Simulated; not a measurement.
# BN: one atom moved over a plane

Aim: for BN, map the energy of atom 1 (B) over a plane.

Program: an electronic-structure code. Level of theory: DFT r2SCAN, scalar-relativistic, plane waves, PAW. These are calculated values, not measurements.

### Step 1. The starting structure

The structure is hexagonal, space group P6_3mc (No. 186). Conventional cell: a = 2.554 Å, b = 2.554 Å, c = 4.227 Å, α = 90.00°, β = 90.00°, γ = 120.00°. Around B (site symmetry 3m) lie 4 N at 1.57 to 1.58 Å. Around N (site symmetry 3m) lie 4 B at 1.57 to 1.58 Å.

As a file:

```
B N
1.0
     2.55394    0.00000    0.00000
    -1.27697    2.21178    0.00000
     0.00000    0.00000    4.22685
B N
2 2
Cartesian
  1.2770 0.7373 4.2257
  0.0000 1.4745 2.1123
  1.2770 0.7373 2.6430
  0.0000 1.4745 0.5295
```

It goes back to an entry of the Materials Project, which need not be the stable form.

No relaxation comes first: the listed cell is the starting point.

### Step 2. The reference cell

The reference gives a free energy of -1087.9318 eV, pressure -4.74 GPa, largest force 0.025 eV/Å and gap on the mesh 5.76 eV. It was computed beforehand with the settings of the runs below.

### Step 3. The scan: one atom moved over a plane

Atom 1 (B) is moved by p along (1.000, 0.000, 0.000) and q along (0.000, 0.000, 1.000) (Å), all else fixed; its images in the other cells move with it. Points alike by symmetry are run once.

### Step 4. Point p = -0.600, q = -0.600

input.yaml

```yaml
crystal:
  lattice:
    - [2.5539396017, 0.0, 0.0]
    - [-1.2769698009, 2.2117765748, 0.0]
    - [0.0, 0.0, 4.226855]
  atoms:
    - { symbol: B, position: [0.431735504, 0.3333333333, 0.8577744891] }
    - { symbol: B, position: [0.3333333333, 0.6666666667, 0.499724] }
    - { symbol: "N", position: [0.6666666667, 0.3333333333, 0.625276] }
    - { symbol: "N", position: [0.3333333333, 0.6666666667, 0.125276] }
basis:
  ecutwfc: 500
kpoints:
  mp_grid: { grid: [12, 12, 6] }
hamiltonian:
  xc: r2scan
scf:
  occupations: { method: gaussian, width: 0.05 }
output:
  forces: true
  stress: true
  eigenvalues: true
```

Run with:

```console
$ dft run input.yaml --threads 1 --pin off --max-ram 2560MiB --backend cpu --events-out ev --progress --plain --runs-dir out
```

Further runs follow: point p = -0.600, q = 0.000; point p = -0.600, q = 0.600; p = 0.000, q = -0.600; At p = 0.000, q = 0.600; At p = -0.600, q = -0.300; p = -0.600, q = 0.300; At p = -0.300, q = -0.600; At p = -0.300, q = 0.000; p = -0.300, q = 0.600; At p = 0.000, q = -0.300; p = 0.000, q = 0.300; point p = -0.300, q = -0.300; point p = -0.300, q = 0.300.

Q: Predict the outcome of this session. Wanted: highest point; lowest point away from the origin.

As calculated:

| quantity | value |
| --- | --- |
| highest point | 13.839 eV/cell at (p, q) = (0.000, -0.600) |
| lowest point away from the origin | 1.098 eV/cell at (-0.300, 0.000) |

**Reading.** No computed point lies below the origin. Read as harmonic, the points at ±0.300 Å give force constants of 24.39 eV/Å² along p and 36.75 eV/Å² along q: the atom moves more easily along p. The gap on the mesh runs from 0.00 to 5.76 eV over the map. The final runs have no spin polarisation, so a magnetic state may lie lower. Where forces pass 15 eV/Å atoms stand far too close, the PAW spheres overlap strongly and those numbers are rough.

**Sources of the measured values.**

Q: What are the lattice constants?
A: High-resolution electron microscopy of a relaxed epitaxial film on c-plane sapphire gives approximately a = 2.58 Å and c = 4.29 Å [2]. The c value is unusually long, as bulk samples usually give about 4.2 Å. Zero-point motion lengthens both constants by roughly 0.01 Å over a static calculation, but it is present in film and bulk alike and so doesn't explain the excess.

Q: How stiff is it?
A: A Young's modulus of about 860 GPa is quoted from earlier work on a millimetre-size bulk crystal of 98% purity [2]. Nanoindentation of the sapphire-supported film along [0001], to a depth of only 15 nm, gives 339 GPa [2]. The film value lies even below the modulus of sapphire, roughly 400 GPa, so the substrate alone can't explain it; defects in the film may contribute. The bulk value is the better one for comparison with a perfect crystal.

Q: When does hexagonal BN transform?
A: On compression at room temperature, a Raman frequency drops abruptly near 13 GPa, with small hysteresis [1]. The authors believe that the new phase is wurtzite, citing earlier x-ray work and calculations [1]. This onset need not match a computed enthalpy crossing.

Q: How does the Raman mode then shift?
A: It rises by about 3.8 cm⁻¹/GPa above the transition [1].

Sources

[1] "Comparative High Pressure Raman Study of Boron Nitride Nanotubes and Hexagonal Boron Nitride" (2006, arXiv:cond-mat/0603223)
[2] "Chemically stabilized epitaxial wurtzite-BN thin film" (2018, arXiv:1801.09329)

Timing: 14 of the runs behind this (r2SCAN single point; inputs of 4 atoms) needed 5.7 to 23 s of wall time each (median 20 s), on one thread of Intel Xeon at 2.7 GHz. The hosts were shared, and the program was a development build.
